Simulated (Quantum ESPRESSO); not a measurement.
Set up this calculation in Quantum ESPRESSO 7.5, as the native input.

* Task: single point
* Functional: PBEsol
* Potentials or basis: GBRV 1.5 PBEsol
* Cutoff: 612 eV
* Density cutoff: 4898 eV
* k mesh: 7 × 7 × 7
* Occupations: fermi-dirac, width 0.05 eV
* Spin: no spin polarisation
* Mixing beta: 0.5
* Most SCF iterations: 120
* SCF threshold: 1e-09 Ry

Crystal: HfPbO3.

```
Pb Hf O
1.0
     4.15548    0.00000    0.00000
     0.00000    4.15548    0.00000
     0.00000    0.00000    4.15548
Pb Hf O
1 1 3
Direct
  0.00000 0.00000 0.00000
  0.50000 0.50000 0.50000
  0.50000 0.50000 0.00000
  0.50000 0.00000 0.50000
  0.00000 0.50000 0.50000
```

The cell comes from a database or a generator and needn't be the stable form of this composition.

One way to write it, as run:

pw.in

```
&CONTROL
  calculation = 'scf'
  prefix = 'pwscf'
  outdir = './tmp'
  pseudo_dir = './pseudo'
  tprnfor = .true.
  tstress = .true.
  disk_io = 'low'
/
&SYSTEM
  ibrav = 0
  nat = 5
  ntyp = 3
  ecutwfc = 45
  ecutrho = 360
  nbnd = 31
  occupations = 'smearing'
  smearing = 'fd'
  degauss = 0.00367493
/
&ELECTRONS
  conv_thr = 1d-09
  electron_maxstep = 120
  mixing_beta = 0.5
/
ATOMIC_SPECIES
Pb   207.2000 pb_pbesol_v1.uspp.F.UPF
Hf   178.4900 hf_pbesol_v1.uspp.F.UPF
O     15.9990 o_pbesol_v1.2.uspp.F.UPF
CELL_PARAMETERS angstrom
   4.1554810000    0.0000000000    0.0000000000
   0.0000000000    4.1554810000    0.0000000000
   0.0000000000    0.0000000000    4.1554810000
ATOMIC_POSITIONS crystal
Pb     0.0000000000    0.0000000000    0.0000000000
Hf     0.5000000000    0.5000000000    0.5000000000
O      0.5000000000    0.5000000000    0.0000000000
O      0.5000000000    0.0000000000    0.5000000000
O      0.0000000000    0.5000000000    0.5000000000
K_POINTS automatic
7 7 7 0 0 0
```

pp_density.in

```
&INPUTPP
  prefix = 'pwscf'
  outdir = './tmp'
  filplot = 'density.dat'
  plot_num = 0
/
&PLOT
  nfile = 1
  filepp(1) = 'density.dat'
  iflag = 3
  output_format = 6
  fileout = 'density.cube'
/
```

pp_potential.in

```
&INPUTPP
  prefix = 'pwscf'
  outdir = './tmp'
  filplot = 'potential.dat'
  plot_num = 11
/
&PLOT
  nfile = 1
  filepp(1) = 'potential.dat'
  iflag = 3
  output_format = 6
  fileout = 'potential.cube'
/
```

Potentials or basis: GBRV 1.5 PBEsol.

The run is started by

```sh
$ OMP_NUM_THREADS=1 mpirun -n 2 pw.x -nk 2 -in pw.in > pw.out
$ OMP_NUM_THREADS=1 mpirun -n 1 pp.x -in pp_density.in > pp_density.out
$ OMP_NUM_THREADS=1 mpirun -n 1 pp.x -in pp_potential.in > pp_potential.out
```

It gave:

The pressure is -5.3 GPa. The band gap on the k mesh is 2.62 eV, indirect (least direct gap 2.76 eV).

Caveat: spin-orbit coupling is left out, which as a rule narrows the gap of such compounds by several tenths of an eV; an odd mesh through Γ misses points on the zone boundary, where band edges often lie.

Wall time 27 s on 2 MPI ranks on Arm Neoverse V2, on a shared host, peak memory 0.52 GiB a rank.
